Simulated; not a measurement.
## Gradients around a point defect in PbSe with Na replacing Pb

Defect: Na replacing Pb, cell charge -1, 54 atoms; a supercell of PbSe (rock salt type, Fm-3m) built from an entry of the Crystallography Open Database (COD), with the ions relaxed around the defect (PBE).

Space group Fm-3m (No. 225); a = 18.3639 Å.

```csv
site,Wyckoff,site symmetry,x,y,z
Na,4a,m-3m,0.0000,0.0000,0.0000
Pb2,48h,m.m2,0.1652,0.1652,0.0000
Pb5,32f,.3m,0.3337,0.1663,0.1663
Pb15,24e,4m.m,0.5000,0.5000,0.3323
Se28,32f,.3m,0.1669,0.1669,0.1669
Se30,24e,4m.m,0.5000,0.5000,0.1658
Se32,48i,m.m2,0.5000,0.3328,0.3328
Se41,4b,m-3m,0.5000,0.5000,0.5000
```

One atom of each set is listed; the run and its k-mesh use a cell of 54 atoms with edges of 12.99, 12.99, 12.99 Å.

Method: Kohn–Sham DFT, PBE, plane waves and PAW, scalar-relativistic, 420 eV cutoff, Γ-centred 2×2×2 k-points, Fermi–Dirac smearing 0.01 eV, cell charge -1.

Conventions: |V_zz| ≥ |V_yy| ≥ |V_xx|, η = (V_xx − V_yy)/V_zz, C_Q = eQV_zz/h.

Moments used: Q(23Na) = 104.0 mb. A dash for C_Q marks nuclei without such a moment.

(1) List the sites by distance from the defect with their parameters.

Answers

(1) The run is not spin-polarised.

```tsv
site	atoms alike	distance (Å)	V_zz (10²¹ V/m²)	η	C_Q (MHz)
Na	1	0.00	0.00	–	0
Se30	6	3.05	-8.25	0.00	–
Pb2	12	4.29	1.59	0.50	–
Se28	8	5.31	0.49	0.00	–
Pb15	6	6.10	-1.53	0.00	–
Se32	12	6.84	-1.08	0.79	–
Pb5	8	7.50	0.076	0.00	–
Se41	1	9.18	0.00	–	–
```

In the pure host every site is cubic and has no gradient, so all of these come from the defect and its images.

The impurity has 6 Se at 3.05 Å.

The defect repeats with the cell of 54 atoms, so it feels its images. Se32, Pb5 and Se41 lie about as near to a second image as to the first, so V_zz and η there (zeros too) aren't those beside a lone defect. The relaxation keeps the site symmetry m-3m of the start, so the impurity can't leave its site; a start off the site could end lower. A uniform background compensates the cell's charge. Spin–orbit coupling is left out, which by the program's warning shifts gradients at and beside heavy atoms such as Pb by some per cent, and by up to a factor of two. With a gap of 0.4 eV on this mesh, small gradients can still move by 0.1 × 10²¹ V/m² or more as the k-mesh gets denser.

Time and hardware: the run behind this (54 atoms in its input) needed 2 min on 4 threads of Intel Xeon Platinum 8375C (Ice Lake), with a peak memory of 7.7 GiB. Launch command: `dft run input.yaml --threads 4 --pin off --max-ram 10240MiB --backend cpu --events-out ev --progress --plain --runs-dir out`. The machine was shared with other jobs. The program was a development build.
